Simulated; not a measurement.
## Does relaxation matter for the field gradients of WO3 with iodine replacing O?

Start: a supercell of WO3 (space group P4/ncc) built from a structure deposited in the COD, with all atoms left at the host's positions.

```cif
data_W16IO47
_symmetry_space_group_name_H-M 'P4'
_symmetry_Int_Tables_number 75
_cell_length_a 10.5770
_cell_length_b 10.5770
_cell_length_c 7.8626
_cell_angle_alpha 90.000
_cell_angle_beta 90.000
_cell_angle_gamma 90.000
loop_
_atom_site_label
_atom_site_type_symbol
_atom_site_symmetry_multiplicity
_atom_site_Wyckoff_symbol
_atom_site_fract_x
_atom_site_fract_y
_atom_site_fract_z
W1 W 1 b 0.5000 0.5000 0.2832
W2 W 2 c 0.5000 0.0000 0.2832
W4 W 1 a 0.0000 0.0000 0.2832
W5 W 4 d 0.2500 0.7500 0.2168
W9 W 4 d 0.2500 0.7500 0.7168
W13 W 1 b 0.5000 0.5000 0.7832
W14 W 2 c 0.5000 0.0000 0.7832
W16 W 1 a 0.0000 0.0000 0.7832
O17 O 4 d 0.3625 0.8875 0.2500
O18 O 4 d 0.3625 0.3874 0.2500
O19 O 4 d 0.8626 0.8875 0.2500
O20 O 4 d 0.8626 0.3874 0.2500
O33 O 4 d 0.3874 0.8625 0.7500
O34 O 4 d 0.3874 0.3626 0.7500
O35 O 4 d 0.8874 0.8625 0.7500
O36 O 4 d 0.8874 0.3626 0.7500
I I 1 b 0.5000 0.5000 0.0030
O50 O 2 c 0.5000 0.0000 0.0030
O52 O 1 a 0.0000 0.0000 0.0030
O53 O 4 d 0.2500 0.7500 0.4970
O57 O 4 d 0.2500 0.7500 0.9970
O61 O 1 b 0.5000 0.5000 0.5030
O62 O 2 c 0.5000 0.0000 0.5030
O64 O 1 a 0.0000 0.0000 0.5030
```

One atom of each set is listed.

All values are calculated (DFT, PBE, plane waves and PAW, scalar-relativistic, 420 eV cutoff, Γ-centred 2×2×3 k-points, Fermi–Dirac smearing 0.01 eV, cell charge +1), not measured.

The largest force at the start is 75 eV/Å. Relaxing the ions at fixed cell moves them by 0.562 Å at most (atom 13, W) and 0.158 Å rms.

```
site  moved (Å)                 first shell before                  first shell after  V_zz before (10²¹ V/m²)  η before
  W1      0.021  5 O at 1.73–1.90 Å, 1 I at 2.20 Å  5 O at 1.67–1.91 Å, 1 I at 2.26 Å                    -30.4      0.00
  W2      0.006                 6 O at 1.73–2.20 Å                 6 O at 1.76–2.17 Å                    17.52      0.02
  W4      0.022                 6 O at 1.73–2.20 Å                 6 O at 1.77–2.13 Å                    17.61      0.00
 W13      0.562  1 I at 1.73 Å, 5 O at 1.90–2.20 Å  5 O at 1.68–1.90 Å, 1 I at 2.26 Å                    12.18      0.00
 W14      0.006                 6 O at 1.73–2.20 Å                 6 O at 1.76–2.17 Å                    18.50      0.01
 W16      0.036                 6 O at 1.73–2.20 Å                 6 O at 1.74–2.22 Å                    18.33      0.00
 O34      0.296          2 W at 1.90 Å, angle 169°     2 W at 1.90–1.93 Å, angle 162°                     5.37      0.53
   I      0.033     2 W at 1.73–2.20 Å, angle 180°          2 W at 2.26 Å, angle 180°                    -65.9      0.00
 O50      0.035     2 W at 1.73–2.20 Å, angle 180°     2 W at 1.76–2.17 Å, angle 180°                     1.23      0.09
 O52      0.052     2 W at 1.73–2.20 Å, angle 180°     2 W at 1.74–2.13 Å, angle 180°                     1.23      0.00
 O57      0.201     2 W at 1.73–2.20 Å, angle 180°     2 W at 1.77–2.21 Å, angle 167°                     1.00      0.96
 O61      0.036     2 W at 1.73–2.20 Å, angle 180°     2 W at 1.67–1.68 Å, angle 180°                    -2.21      0.00
```

(1) What are V_zz and η after the relaxation?

Results:

(1) 

```tsv
site	V_zz after	η after	change of V_zz
W1	-29.9	0.00	+0.49
W2	14.24	0.28	-3.28
W4	6.62	0.00	-10.99
W13	-26.0	0.00	-38.19
W14	12.27	0.32	-6.23
W16	22.3	0.00	+4.00
O34	3.35	0.23	-2.02
I	-15.20	0.00	+50.73
O50	1.61	0.17	+0.38
O52	2.11	0.00	+0.88
O57	-1.74	0.97	–
O61	0.17	0.00	+2.38
```

The largest change of V_zz along a kept axis is on I, from -65.9 to -15.20. In per cent, |V_zz| changes by -62 to +22 on W, -38 to +71 on O, -77 on I (all sites that start above 0.5, bar those whose gradient vanishes or changes sign or whose main axis turns by over 40°). Where |V_zz| stays above 0.1 and the axes keep their order, η moves most on W14, from 0.01 to 0.32. On O34, O50 V_xx and V_yy change places (or their axes turn by over 50°), so the two values of η hide a larger change. V_zz changes sign on W13 (same axis), O61 (same axis). On O57 the largest principal value lies along another axis in the second run, so the two V_zz can't be compared directly. The table leaves out 12 of the 24 sites, with |V_zz| up to 19.95; their tensors move by 5.40 at most along any direction. The statements above cover all sites. The host's own positions weren't relaxed first, so part of the change far from the defect can be the host's relaxation.

The defect repeats with the cell of 64 atoms, so it feels its images: sites between two images don't show the values beside a lone defect, and zeros or small values of η there can come from the images' arrangement. O and W carry a gradient in the pure host already, so the values there aren't the defect's effect alone. A uniform background compensates the cell's charge. Without spin–orbit coupling the gradients at and beside I and W can be off by some per cent, at some sites by more.
Before: Forces reach 1.1 eV/Å even beyond 5.5 Å from the defect, so the host's positions may themselves be off equilibrium. The cell keeps the host's lattice, where the PBE pressure is 18 GPa (in a charged cell this depends on the convention for the mean potential). The neighbours have not yet relaxed around the defect (largest force 75 eV/Å), so the values at and beside it are those of a strained start, not of the defect in a real crystal.
After: The relaxation keeps the site symmetry 4 of the start, so the impurity can move only along its axis; a start off the site could end lower. The cell keeps the host's lattice, where the PBE pressure is 8 GPa (in a charged cell this depends on the convention for the mean potential).

Of two timed runs behind this (inputs of 64 atoms), the shorter needed 88 s of wall time and the longer 7.4 min, on 4 threads of Intel Xeon Platinum 8259CL (Skylake/Cascade Lake). Launch command: `dft run input.yaml --threads 4 --pin off --max-ram 8192MiB --backend cpu --events-out ev --progress --plain --runs-dir out`. The machines were shared, so the times are rough. The program was a development build.
